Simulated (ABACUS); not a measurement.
Crystal: GaHO2.

```
CELL_PARAMETERS angstrom
2.96465 0.00000 0.00000
0.00000 4.33356 0.00000
0.00000 0.00000 4.90007
ATOMIC_POSITIONS crystal
Ga 0.99554 0.78101 0.99985
Ga 0.49285 0.21759 0.50054
O 0.49481 0.99270 0.84539
O 0.00348 0.98745 0.34984
O 0.50970 0.49160 0.14218
O 0.02120 0.50357 0.62424
H 0.00631 0.69654 0.52452
H 0.49439 0.30496 0.01786
```

The cell comes from a database or a generator and needn't be the stable form of this composition.

The cell isn't the ideal one: atoms moved at random, drawn with an rms of 0.05 Å.

Base run:

* Program: ABACUS 3.10.1
* Functional: PBE
* Potentials or basis: PseudoDojo NC SR 0.4.1 PBE standard
* Cutoff: 1361 eV
* Density cutoff: 5442 eV
* Basis: DZP LCAO (the cutoffs set its grid)
* k mesh: 9 × 6 × 6
* Occupations: fermi-dirac, width 0.05 eV
* Spin: no spin polarisation

Its results: band gap on the k mesh 3.53 eV, indirect (least direct gap 3.54 eV); pressure 13.4 GPa; largest force 3.586 eV/Å.

Question: The run is repeated on the same cell with these changes: cutoff from 1361 eV to 1143 eV; density cutoff from 5442 eV to 4572 eV; basis from DZP LCAO (the cutoffs set its grid) to plane waves. What comes out?

Answer: Band gap on the k mesh 3.55 eV, indirect (least direct gap 3.56 eV); pressure 10.5 GPa; largest force 2.723 eV/Å.

Caveats: an odd mesh through Γ misses points on the zone boundary, where band edges often lie; the atomic orbitals were generated for these runs and aren't a published set (some runs); the basis of atomic orbitals isn't converged, which shifts pressures, moduli and gaps (some runs); there are fewer bands than atomic start orbitals, so a level may be missed at k points of high symmetry (some runs).

Time and hardware: of two timed runs behind this (PBE single point; inputs of 8 atoms), the shorter took 24 s of wall time and the longer 3.3 min, on 4 MPI ranks of Intel Xeon 6975P-C (Granite Rapids) or Intel Xeon Platinum 8488C (Sapphire Rapids). Launch command: `OMP_NUM_THREADS=1 mpirun -np 4 abacus > log`. The hosts were shared, so the times are rough.
